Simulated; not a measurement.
CuO (Tenorite):

```
Cu O
1.0
     2.34185   -1.71130    0.00000
     2.34185    1.71130    0.00000
    -0.85003    0.00000    5.05787
Cu O
2 2
Direct
  0.50000 0.00000 0.50000
  0.00000 0.50000 0.00000
  0.41840 0.58160 0.75000
  0.58160 0.41840 0.25000
```

| Item | Value |
| --- | --- |
| Program | unnamed code |
| Task | relaxation of cell and atoms |
| Functional | r2SCAN |
| Dispersion | D4 |
| Potentials or basis | built-in PAW |
| Cutoff | 500 eV (not typed: the program's choice for these potentials) |
| k mesh | 10 × 10 × 5 |
| Occupations | fermi-dirac, width 0.05 eV |
| Spin | no spin polarisation |

At the start: volume 10.13 Å³/atom.

Q: Where does the relaxation end?

A: It ends after 13 steps and the volume is 10.63 Å³/atom (+4.9 %); space group P4_2/mmc (No. 131, to 0.05 Å).

Step by step:
```
step  energy change (eV)  largest force (eV/Å)  volume (Å³)
   1              0.0000                0.2844        40.54
   2             -0.0130                0.2297        40.49
   3             -0.0446                0.0549        40.97
   4             -0.0554                0.0312        41.29
   5             -0.0751                0.0085        42.12
   6             -0.0789                0.0036        42.37
   7             -0.0792                0.0009        42.34
   8             -0.0792                0.0000        42.38
   9             -0.0868                0.0003        42.38
  10             -0.0885                0.0007        42.48
  11             -0.0893                0.0046        42.54
  12             -0.0894                0.0003        42.53
  13             -0.0896                0.0003        42.53
```

Final structure:
```yaml
crystal:
  lattice:
    - [2.03675, -2.03340, 0.15974]
    - [2.03675, 2.03340, 0.15974]
    - [-0.39428, 0.00000, 5.10390]
  atoms:
    - { symbol: Cu, position: [0.50000, 0.00000, 0.50000] }
    - { symbol: Cu, position: [0.00000, 0.50000, 0.00000] }
    - { symbol: O, position: [0.50035, 0.49965, 0.75000] }
    - { symbol: O, position: [0.49965, 0.50035, 0.25000] }
```

Caveat: the plane-wave basis is chosen anew once the cell has moved, so the energies of steps on either side of that aren't comparable; the run has no spin polarisation; pairwise dispersion overbinds metals, which lowers pressure and volume; the PAW data sets come from PBE, with cores solved anew for the run's functional, which leaves a small shift of forces and pressure.

Timing: the r2SCAN+D4 cell relaxation behind this (4 atoms in its input) took 3 min of wall time on 2 threads of Arm Neoverse V2, with a peak memory of 0.56 GiB. The command was `dft run input.yaml --threads 2 --pin off --max-ram 5632MiB --backend cpu --events-out ev --progress --plain --runs-dir out`. The host was shared with other jobs. The program was a development build.
